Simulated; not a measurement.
A run on Hg3AsS4Cl

```yaml
crystal:
  lattice:
    - [7.431, 0.0, 0.0]
    - [-3.7155, 6.4354347755, 0.0]
    - [0.0, 0.0, 9.003]
  atoms:
    - { symbol: Hg, position: [0.496446728, 0.992893456, 0.2450690295] }
    - { symbol: Hg, position: [0.503553272, 0.496446728, 0.7450690295] }
    - { symbol: Hg, position: [0.007106544, 0.503553272, 0.2450690295] }
    - { symbol: Hg, position: [0.503553272, 0.007106544, 0.7450690295] }
    - { symbol: Hg, position: [0.496446728, 0.503553272, 0.2450690295] }
    - { symbol: Hg, position: [0.992893456, 0.496446728, 0.7450690295] }
    - { symbol: As, position: [0.0, 0.0, 0.2254918191] }
    - { symbol: As, position: [0.0, 0.0, 0.7254918191] }
    - { symbol: S, position: [0.2970943869, 0.1485471935, 0.3657848584] }
    - { symbol: S, position: [0.1485471935, 0.2970943869, 0.8657848584] }
    - { symbol: S, position: [0.8514528065, 0.1485471935, 0.3657848584] }
    - { symbol: S, position: [0.7029056131, 0.8514528065, 0.8657848584] }
    - { symbol: S, position: [0.8514528065, 0.7029056131, 0.3657848584] }
    - { symbol: S, position: [0.1485471935, 0.8514528065, 0.8657848584] }
    - { symbol: S, position: [0.3333333333, 0.6666666667, 0.1012753247] }
    - { symbol: S, position: [0.6666666667, 0.3333333333, 0.6012753247] }
    - { symbol: Cl, position: [0.6666666667, 0.3333333333, 0.0279711925] }
    - { symbol: Cl, position: [0.3333333333, 0.6666666667, 0.5279711925] }
kpoints:
  mp_grid: { grid: [5, 5, 3] }
scf:
  occupations: { method: fermi_dirac, width: 0.02 }
hamiltonian:
  xc: pbe
  pseudopotentials: { kind: nc, accuracy: standard }
output:
  forces: true
  stress: true
  populations: true
  efg:
    quadrupole_moments_barn: { Hg: 0.387, As: 0.311, S: -0.0694, Cl: -0.08112 }
    contact_densities: true
```

```sh
dft run input.yaml --threads 1 --pin off --max-ram 3072MiB --backend cpu --events-out ev --progress --plain --runs-dir out
```

**Question.** Does this calculation finish, and if not, why?

**Answer.** The program refused the input. The program says:

```
Error: output.efg without hamiltonian.pseudopotentials.kind: paw|paw_fr|all_electron or hamiltonian.pseudopotentials.kind: all_electron — the all-electron EFG reconstruction needs the PAW one-centre densities; drop the efg request, or set kind: paw (paw_fr under spin-orbit coupling) (under a functional that reads the kinetic-energy density, kind: paw is refused in some combinations and carries risks of its own in the rest: see hamiltonian.xc for the refusals and hamiltonian.pseudopotentials.kind for the risks, both in the input reference; kind: paw is refused beside gw.static_remainder)
```

Against a sound input the change was `hamiltonian.pseudopotentials`: {kind: paw} → {kind: nc, accuracy: standard}.

With the sound settings the run converges and gives V_zz (10²¹ V/m²) Hg 36.0 (η 0.34), As -15.08 (η 0.00), S9 9.37 (η 0.61), S15 -3.44 (η 0.00), Cl 1.20 (η 0.00); a site carries the number of its first atom in the input. These hold for the positions as typed, which a relaxation reached. Spin–orbit coupling is left out, which by the program's warning shifts gradients at and beside heavy atoms such as Hg by some per cent, and by up to a factor of two.
